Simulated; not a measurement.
# ZrOs: a sweep of one setting

```
CELL_PARAMETERS angstrom
3.26300 0.00000 0.00000
0.00000 3.26300 0.00000
0.00000 0.00000 3.26300
ATOMIC_POSITIONS crystal
Zr 0.50000 0.50000 0.50000
Os 0.00000 0.00000 0.00000
```

Atoms are numbered in the order listed.

The cell is COD entry 1523503, as deposited and not checked against the literature; nothing was relaxed.

Spin–orbit coupling is left out, though it moves levels of the heavy atoms by tenths of an eV or more.

These are results of DFT, PBE, PAW with the program's default frozen-core files, scalar-relativistic, not measurements.

The runs use a Γ-centred 13×13×13 k mesh, Fermi–Dirac smearing of 0.03 eV, cutoff 420 eV, no spin polarisation. One setting is then changed at a time.

```tsv
k mesh	free energy less the base's (meV/atom)	P (GPa)
13×13×13 (base)	0.0	3.85
4×4×4	84.6	4.96
6×6×6	32.0	4.06
10×10×10	?	3.60
18×18×18	?	3.84
```

Fill in "free energy less the base's (meV/atom)" for the row "18×18×18".

-1.9.

What belongs in the row "10×10×10", column "free energy less the base's (meV/atom)"?

-6.4.

Cost: 5 timed runs behind this (inputs of 2 atoms) took 2.6 to 12 s of wall time each (median 3.4 s), on one thread of Arm Neoverse V2 or Intel Xeon 6975P-C (Granite Rapids). The hosts were shared, so the times are rough. The program was a development build.
